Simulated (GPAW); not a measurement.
# TiP (P6_3/mmc) in GPAW: a series of runs

Aim: see how the results for TiP move with the level of theory and the settings. Levels: PBEsol, PBEsol+D3, PBEsol+D3(BJ), PBEsol+D3(BJ)+ATM, PBEsol+D4. Tasks: relaxation of cell and atoms.

Program: GPAW 26.7.0. These are calculated values, not measurements. Logs are shortened: lines on timing, memory, paths and dates and some standing lists are left out, and cuts for length are marked. The log counts tension as positive stress, the text compression.

## 1. The structure

The structure is hexagonal, space group P6_3/mmc (No. 194). Conventional cell: a = 4.234 Å, b = 4.234 Å, c = 4.871 Å, α = 90.00°, β = 90.00°, γ = 120.00°. Ti (site symmetry -6m2) is surrounded by 5 P at 2.44 Å. P (site symmetry -6m2) is surrounded by 5 Ti at 2.44 Å.

The cell comes from a database or a generator and needn't be the stable form of this composition.

## 2. Relaxation of cell and atoms, PBEsol

run.py

```python
from ase import Atoms
from ase.filters import FrechetCellFilter
from ase.io import write
from ase.optimize import BFGS
from gpaw import GPAW, PW, setup_paths

setup_paths.insert(0, '.')

atoms = Atoms(['Ti', 'Ti', 'P', 'P'],
              cell=[[4.2339101657, 0.0, 0.0],
                    [-2.1169550828, 3.6666737608, 0.0],
                    [0.0, 0.0, 4.870924]],
              scaled_positions=[[0.3333333333, 0.6666666667, 0.25],
                                [0.6666666667, 0.3333333333, 0.75],
                                [0.6666666667, 0.3333333333, 0.25],
                                [0.3333333333, 0.6666666667, 0.75]],
              pbc=True)

calc = GPAW(mode=PW(600),
            xc='PBEsol',
            kpts={'size': (5, 5, 4), 'gamma': True},
            occupations={'name': 'fermi-dirac', 'width': 0.05},
            nbands=33,
            convergence={'density': 1e-05, 'forces': 0.0001},
            maxiter=150,
            txt='gpaw.txt')
atoms.calc = calc
opt = BFGS(FrechetCellFilter(atoms), trajectory='relax.traj', logfile='-')
done = opt.run(fmax=0.02, steps=60)
calc.write('gs.gpw')
write('result.traj', atoms)
print('Converged:', done)
print('Cell:', atoms.cell.cellpar().round(4))
print('Volume:', round(atoms.get_volume(), 4))
print(atoms.get_scaled_positions().round(5))
```

Potentials or basis: PAW data sets generated in the run's folder for this functional, pw.

The run is started by

```bash
$ gpaw-setup -f PBEsol P Ti
$ OMP_NUM_THREADS=1 python run.py
```

gpaw.txt:

```text
__  _  _
 | _ |_)|_||  |
 |__||  | ||/\| - 26.7.0

Input parameters:
  mode=PW(ecut=600.0),
  convergence={'density': 1e-05, 'forces': 0.0001},
  kpts=MonkhorstPack(size=(5, 5, 4), gamma=True),
  maxiter=150,
  nbands=33,
  occupations=Occupations(name='fermi-dirac', width=0.05),
  xc=XC(name='PBEsol')

Diagonalizing LCAO Hamiltonian
Converting LCAO to pw mode

        P   Ti

        Ti  P

Atoms  # Å, Bohr magnetons
|   | symbol |         x |        y |        z |    initial magnetic moments |
|---|--------|-----------|----------|----------|-----------------------------|
| 0 |     Ti | -0.000000 | 2.444449 | 1.217731 | ( 0.0000,  0.0000,  0.0000) |
| 1 |     Ti |  2.116955 | 1.222225 | 3.653193 | ( 0.0000,  0.0000,  0.0000) |
| 2 |      P |  2.116955 | 1.222225 | 1.217731 | ( 0.0000,  0.0000,  0.0000) |
| 3 |      P | -0.000000 | 2.444449 | 3.653193 | ( 0.0000,  0.0000,  0.0000) |

Unit cell  # Å
| periodic |         x |        y |        z |  lengths |     angles |
|----------|-----------|----------|----------|----------|------------|
|      yes |  4.233910 | 0.000000 | 0.000000 | 4.233910 |  90.000000 |
|      yes | -2.116955 | 3.666674 | 0.000000 | 4.233910 |  90.000000 |
|      yes |  0.000000 | 0.000000 | 4.870924 | 4.870924 | 120.000000 |

Number of symmetries: 12
Symmetry operations  # r_c * U_cc + t_c -> r_c
|    | kind |            matrix            |
|----|------|------------------------------|
|  0 |  σ   |  1, 1, 0,  0,-1, 0,  0, 0, 1 |
|  1 |  S6  |  1, 1, 0, -1, 0, 0,  0, 0,-1 |
|  2 |  E   |  1, 0, 0,  0, 1, 0,  0, 0, 1 |
|  3 |  C2  |  1, 0, 0, -1,-1, 0,  0, 0,-1 |
|  4 |  C2  |  0, 1, 0,  1, 0, 0,  0, 0,-1 |
|  5 |  C3  |  0, 1, 0, -1,-1, 0,  0, 0, 1 |
|  6 |  S6  |  0,-1, 0,  1, 1, 0,  0, 0,-1 |
|  7 |  σ   |  0,-1, 0, -1, 0, 0,  0, 0, 1 |
|  8 |  σ   | -1, 0, 0,  1, 1, 0,  0, 0, 1 |
|  9 |  i   | -1, 0, 0,  0,-1, 0,  0, 0,-1 |
| 10 |  C3  | -1,-1, 0,  1, 0, 0,  0, 0, 1 |
| 11 |  C2  | -1,-1, 0,  0, 1, 0,  0, 0,-1 |
[... 213 lines left out ...]
        Ti  P

Atoms  # Å, Bohr magnetons
|   | symbol |         x |        y |        z |    initial magnetic moments |
|---|--------|-----------|----------|----------|-----------------------------|
| 0 |     Ti | -0.000000 | 2.440988 | 1.215999 | ( 0.0000,  0.0000,  0.0000) |
| 1 |     Ti |  2.113958 | 1.220494 | 3.647996 | ( 0.0000,  0.0000,  0.0000) |
| 2 |      P |  2.113958 | 1.220494 | 1.215999 | ( 0.0000,  0.0000,  0.0000) |
| 3 |      P | -0.000000 | 2.440988 | 3.647996 | ( 0.0000,  0.0000,  0.0000) |

Unit cell  # Å
| periodic |         x |        y |        z |  lengths |     angles |
|----------|-----------|----------|----------|----------|------------|
|      yes |  4.227915 | 0.000000 | 0.000000 | 4.227915 |  90.000000 |
|      yes | -2.113958 | 3.661482 | 0.000000 | 4.227915 |  90.000000 |
|      yes |  0.000000 | 0.000000 | 4.863995 | 4.863995 | 120.000000 |

Number of symmetries: 12
Symmetry operations  # r_c * U_cc + t_c -> r_c
|    | kind |            matrix            |
|----|------|------------------------------|
|  0 |  σ   |  1, 1, 0,  0,-1, 0,  0, 0, 1 |
|  1 |  S6  |  1, 1, 0, -1, 0, 0,  0, 0,-1 |
|  2 |  E   |  1, 0, 0,  0, 1, 0,  0, 0, 1 |
|  3 |  C2  |  1, 0, 0, -1,-1, 0,  0, 0,-1 |
|  4 |  C2  |  0, 1, 0,  1, 0, 0,  0, 0,-1 |
|  5 |  C3  |  0, 1, 0, -1,-1, 0,  0, 0, 1 |
|  6 |  S6  |  0,-1, 0,  1, 1, 0,  0, 0,-1 |
|  7 |  σ   |  0,-1, 0, -1, 0, 0,  0, 0, 1 |
|  8 |  σ   | -1, 0, 0,  1, 1, 0,  0, 0, 1 |
|  9 |  i   | -1, 0, 0,  0,-1, 0,  0, 0,-1 |
| 10 |  C3  | -1,-1, 0,  1, 0, 0,  0, 0, 1 |
| 11 |  C2  | -1,-1, 0,  0, 1, 0,  0, 0,-1 |
[... 170 lines left out ...]
|         10 |         2.797 |     2.000 |
|         11 |         3.485 |     2.000 |
|         12 |         3.485 |     2.000 |
|         13 |         4.103 |     2.000 |
|         14 |         4.103 |     2.000 |
|         15 |         6.364 |     2.000 |
[... 8 lines left out ...]
|         24 |        11.065 |     0.000 |
|         25 |        11.361 |     0.000 |
|        ... |               |           |
|         32 |        17.199 |     0.000 |

No gap
No difference between direct/indirect transitions

Stress tensor  # eV/Ang^3
|         x |         y |        z |
|-----------|-----------|----------|
|  0.018494 | -0.000000 | 0.000000 |
| -0.000000 |  0.018494 | 0.000000 |
|  0.000000 |  0.000000 | 0.018065 |

Forces  # eV/Ang
|        x |        y |        z |
|----------|----------|----------|
| -0.00000 |  0.00000 | -0.00002 |  # Ti   0
|  0.00000 | -0.00000 |  0.00002 |  # Ti   1
| -0.00000 |  0.00000 | -0.00002 |  # P    2
|  0.00000 | -0.00000 |  0.00002 |  # P    3

Interpolating wave functions to new cell

        P   Ti

        Ti  P

Atoms  # Å, Bohr magnetons
|   | symbol |         x |        y |        z |    initial magnetic moments |
|---|--------|-----------|----------|----------|-----------------------------|
| 0 |     Ti | -0.000000 | 2.417850 | 1.204737 | ( 0.0000,  0.0000,  0.0000) |
| 1 |     Ti |  2.093919 | 1.208925 | 3.614216 | ( 0.0000,  0.0000,  0.0000) |
| 2 |      P |  2.093919 | 1.208925 | 1.204736 | ( 0.0000,  0.0000,  0.0000) |
| 3 |      P | -0.000000 | 2.417850 | 3.614216 | ( 0.0000,  0.0000,  0.0000) |
[... 722 lines left out ...]
        Ti  P

Atoms  # Å, Bohr magnetons
|   | symbol |         x |        y |        z |    initial magnetic moments |
|---|--------|-----------|----------|----------|-----------------------------|
| 0 |     Ti | -0.000000 | 2.417543 | 1.206660 | ( 0.0000,  0.0000,  0.0000) |
| 1 |     Ti |  2.093654 | 1.208772 | 3.619977 | ( 0.0000,  0.0000,  0.0000) |
| 2 |      P |  2.093654 | 1.208772 | 1.206661 | ( 0.0000,  0.0000,  0.0000) |
| 3 |      P | -0.000000 | 2.417543 | 3.619977 | ( 0.0000,  0.0000,  0.0000) |

Unit cell  # Å
| periodic |         x |        y |         z |  lengths |     angles |
|----------|-----------|----------|-----------|----------|------------|
|      yes |  4.187308 | 0.000000 |  0.000000 | 4.187308 |  90.000000 |
|      yes | -2.093654 | 3.626315 | -0.000000 | 4.187308 |  90.000000 |
|      yes | -0.000000 | 0.000000 |  4.826637 | 4.826637 | 120.000000 |

Number of symmetries: 12
Symmetry operations  # r_c * U_cc + t_c -> r_c
|    | kind |            matrix            |
|----|------|------------------------------|
|  0 |  σ   |  1, 1, 0,  0,-1, 0,  0, 0, 1 |
|  1 |  S6  |  1, 1, 0, -1, 0, 0,  0, 0,-1 |
|  2 |  E   |  1, 0, 0,  0, 1, 0,  0, 0, 1 |
|  3 |  C2  |  1, 0, 0, -1,-1, 0,  0, 0,-1 |
|  4 |  C2  |  0, 1, 0,  1, 0, 0,  0, 0,-1 |
|  5 |  C3  |  0, 1, 0, -1,-1, 0,  0, 0, 1 |
|  6 |  S6  |  0,-1, 0,  1, 1, 0,  0, 0,-1 |
|  7 |  σ   |  0,-1, 0, -1, 0, 0,  0, 0, 1 |
|  8 |  σ   | -1, 0, 0,  1, 1, 0,  0, 0, 1 |
|  9 |  i   | -1, 0, 0,  0,-1, 0,  0, 0,-1 |
| 10 |  C3  | -1,-1, 0,  1, 0, 0,  0, 0, 1 |
| 11 |  C2  | -1,-1, 0,  0, 1, 0,  0, 0,-1 |
[... 169 lines left out ...]
|         10 |         3.018 |     2.000 |
|         11 |         3.702 |     2.000 |
|         12 |         3.702 |     2.000 |
|         13 |         4.306 |     2.000 |
|         14 |         4.306 |     2.000 |
|         15 |         6.605 |     2.000 |
[... 8 lines left out ...]
|         24 |        11.459 |     0.000 |
|         25 |        11.819 |     0.000 |
|        ... |               |           |
|         32 |        17.606 |     0.000 |

No gap
No difference between direct/indirect transitions

Stress tensor  # eV/Ang^3
|         x |         y |        z |
|-----------|-----------|----------|
|  0.000698 | -0.000000 | 0.000000 |
| -0.000000 |  0.000698 | 0.000000 |
|  0.000000 |  0.000000 | 0.000037 |

Forces  # eV/Ang
|        x |        y |        z |
|----------|----------|----------|
| -0.00000 | -0.00000 | -0.00002 |  # Ti   0
|  0.00000 |  0.00000 |  0.00002 |  # Ti   1
|  0.00000 | -0.00000 | -0.00003 |  # P    2
| -0.00000 |  0.00000 |  0.00003 |  # P    3

# Writing to gs.gpw (mode='')
```

It took 2.2 min on 1 thread of Arm Neoverse V1, shared host; peak memory 0.25 GiB.

Results:

- Free energy: -29.4891 eV
- Relaxed volume: 18.32 Å³/atom
- Relaxed cell: a = 4.187 Å, b = 4.187 Å, c = 4.827 Å, α = 90.00°, β = 90.00°, γ = 120.00°
- Space group after relaxing (to 0.05 Å): P6_3/mmc (No. 194)
- Energy gained by relaxing: 5.1 meV/atom
- Ionic steps: 6
- Pressure after relaxing: -0.1 GPa
- Band gap on the k mesh: none (metal or under the smearing width)

Stress tensor (GPa, compression positive):
```
-0.11  0.00  0.00
 0.00 -0.11  0.00
 0.00  0.00 -0.01
```

Step by step:
```csv
step,energy change (eV),largest force (eV/Å),pressure (GPa),volume (Å³)
1,0.0000,0.0000,-3.37,75.62
2,-0.0055,0.0000,-2.94,75.30
3,-0.0200,0.0000,0.10,73.19
4,-0.0201,0.0000,0.00,73.25
5,-0.0203,0.0000,-0.07,73.29
6,-0.0204,0.0000,-0.08,73.29
```

Final structure:
```
Ti P
1.0
     4.18731    0.00000    0.00000
    -2.09365    3.62632    0.00000
     0.00000    0.00000    4.82664
Ti P
2 2
Direct
  0.33333 0.66667 0.25000
  0.66667 0.33333 0.75000
  0.66667 0.33333 0.25000
  0.33333 0.66667 0.75000
```

Caveat: the real-space grid changes only in steps as the cell moves.

## 3. Relaxation of cell and atoms, PBEsol+D3

Changes to run.py since step 2:

```diff
@@ -1,2 +1,3 @@
 from ase import Atoms
+from ase.calculators.mixing import SumCalculator
 from ase.filters import FrechetCellFilter
@@ -4,2 +5,3 @@
 from ase.optimize import BFGS
+from dftd3.ase import DFTD3
 from gpaw import GPAW, PW, setup_paths
@@ -26,3 +28,3 @@
             txt='gpaw.txt')
-atoms.calc = calc
+atoms.calc = SumCalculator([calc, DFTD3(method='pbesol', damping='d3zero')])
 opt = BFGS(FrechetCellFilter(atoms), trajectory='relax.traj', logfile='-')
```

Potentials or basis: PAW data sets generated in the run's folder for this functional, pw.

The run is started by

```bash
$ gpaw-setup -f PBEsol P Ti
$ OMP_NUM_THREADS=1 python run.py
```

Run time: 2.3 min. Hardware: 1 thread of Arm Neoverse V1, shared host; peak memory 0.26 GiB.

Results (log left out):

```
Free energy                            : -30.4982 eV
Relaxed volume                         : 17.93 Å³/atom
Relaxed cell                           : a = 4.155 Å, b = 4.155 Å, c = 4.799 Å, α = 90.00°, β = 90.00°, γ = 120.00°
Space group after relaxing (to 0.05 Å) : P6_3/mmc (No. 194)
Energy gained by relaxing              : 15.8 meV/atom
Ionic steps                            : 6
Pressure after relaxing                : -0.1 GPa
Band gap on the k mesh                 : none (metal or under the smearing width)
Dispersion energy per atom             : -0.256 eV
```

Stress tensor (GPa, compression positive):
```
-0.13  0.00  0.00
 0.00 -0.13  0.00
 0.00  0.00 -0.01
```

The path:
| step | energy change (eV) | largest force (eV/Å) | pressure (GPa) | volume (Å³) |
| --- | --- | --- | --- | --- |
| 1 | 0.0000 | 0.0000 | -5.55 | 75.62 |
| 2 | -0.0160 | 0.0000 | -4.88 | 75.09 |
| 3 | -0.0618 | 0.0000 | 0.30 | 71.52 |
| 4 | -0.0627 | 0.0000 | 0.00 | 71.70 |
| 5 | -0.0629 | 0.0000 | -0.05 | 71.73 |
| 6 | -0.0631 | 0.0000 | -0.09 | 71.74 |

Final structure:
```
Ti P
1.0
     4.15450    0.00000    0.00000
    -2.07725    3.59790    0.00000
     0.00000    0.00000    4.79917
Ti P
2 2
Direct
  0.33333 0.66667 0.25000
  0.66667 0.33333 0.75000
  0.66667 0.33333 0.25000
  0.33333 0.66667 0.75000
```

Levels at points of the mesh, in eV from the Fermi level:
| k point | band 13 | band 14 | band 15 | band 16 | band 17 | band 18 | band 19 | band 20 | band 21 | band 22 |
| --- | --- | --- | --- | --- | --- | --- | --- | --- | --- | --- |
| (0.00, 0.00, 0.00) | -3.56 | -2.97 | -2.97 | -0.64 | -0.64 | -0.05 | 0.75 | 1.42 | 1.42 | 2.97 |
| (0.00, 0.00, 0.50) | -3.59 | -3.59 | -3.59 | -3.59 | 1.18 | 1.18 | 1.18 | 1.18 | 2.82 | 2.82 |

Caveat: the real-space grid changes only in steps as the cell moves; pairwise dispersion overbinds metals, which lowers pressure and volume.

(Part 1 of 3 ends here.)
